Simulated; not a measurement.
# LiPb: straining the crystal, equal strain of all cell vectors

The task here is to estimate one member of a computed series from the others.

Program: an electronic-structure code. Level of theory: DFT PBE, scalar-relativistic, plane waves, PAW. These are calculated values, not measurements.

2 further runs of the same task are left out: 2 set aside as unsound or not needed.

### The system as given

The structure is cubic, space group Pm-3m (No. 221). Conventional cell: a = 3.576 Å, b = 3.576 Å, c = 3.576 Å, α = 90.00°, β = 90.00°, γ = 90.00°. Li (site symmetry m-3m) has 8 Pb at 3.10 Å as nearest neighbours. Pb (site symmetry m-3m) is surrounded by 8 Li at 3.10 Å.

Coordinates:

```
CELL_PARAMETERS angstrom
3.57614 0.00000 0.00000
0.00000 3.57614 0.00000
0.00000 0.00000 3.57614
ATOMIC_POSITIONS crystal
Li 0.50000 0.50000 0.50000
Pb 0.00000 0.00000 0.00000
```

This cell was relaxed beforehand with the same method: volume 22.87 Å³/atom, gap on the mesh none (metal).

Set-up of the first run:

input.yaml reads:

```yaml
crystal:
  lattice:
    - [3.576138414, 0.0, 0.0]
    - [0.0, 3.576138414, 0.0]
    - [0.0, 0.0, 3.576138414]
  atoms:
    - { symbol: Li, position: [0.5, 0.5, 0.5] }
    - { symbol: Pb, position: [0.0, 0.0, 0.0] }
basis:
  ecutwfc: 420
kpoints:
  mp_grid: { grid: [12, 12, 12] }
hamiltonian:
  xc: pbe
scf:
  occupations: { method: gaussian, width: 0.1 }
output:
  forces: true
  stress: true
  eigenvalues: true
```

Steps of the session up to this table: Reference cell for the strains; Strain -1.5 %; Strain +1.5 %; The cell strained by -3.0 %; Strain +3.0 %; Strain -4.5 %; The cell strained by +4.5 %.

One table of the session follows, with a row left open; its other results are not shown here.

Lengths are those of the vectors of the cell that was run; stresses in GPa:

```
strain (%)  ΔE (meV/atom)  a (Å)  b (Å)  c (Å)
      -4.5           48.1  3.415  3.415  3.415
      -3.0           20.0  3.469  3.469  3.469
      -1.5            4.6  3.522  3.522  3.522
      +0.0            0.0  3.576  3.576  3.576
      +1.5            4.7  3.630  3.630  3.630
      +3.0              ?      ?      ?      ?
      +4.5           36.9  3.737  3.737  3.737
```

Q: Estimate the row for strain (%) = +3.0 from the others.

Worked estimate for «ΔE (meV/atom)». A straight line through the neighbours (1.5, 4.7) and (4.5, 36.9) gives 4.7 + (36.9 − 4.7) × (3.0 − 1.5) / (4.5 − 1.5) = 20.8; a parabola fitted to 3 rows on both sides gives 17.0.

As computed: ΔE (meV/atom): 17.3; a (Å): 3.683; b (Å): 3.683; c (Å): 3.683. In «ΔE (meV/atom)» the line misses by +3.5 and the parabola by -0.3.

ΔE is over the unstrained cell. Stress in GPa, positive in compression, on the Cartesian axes of the input. 

Wall times with 2 atoms in the input: PBE single point (7 runs), 2.7 to 3.8 s each on one thread (processor not recorded); PBE cell relaxation, 3.5 s on 2 threads of Intel Xeon 6975P-C (Granite Rapids). This isn't a like-for-like benchmark. Some hosts were shared, so the times are rough. The program was a development build.
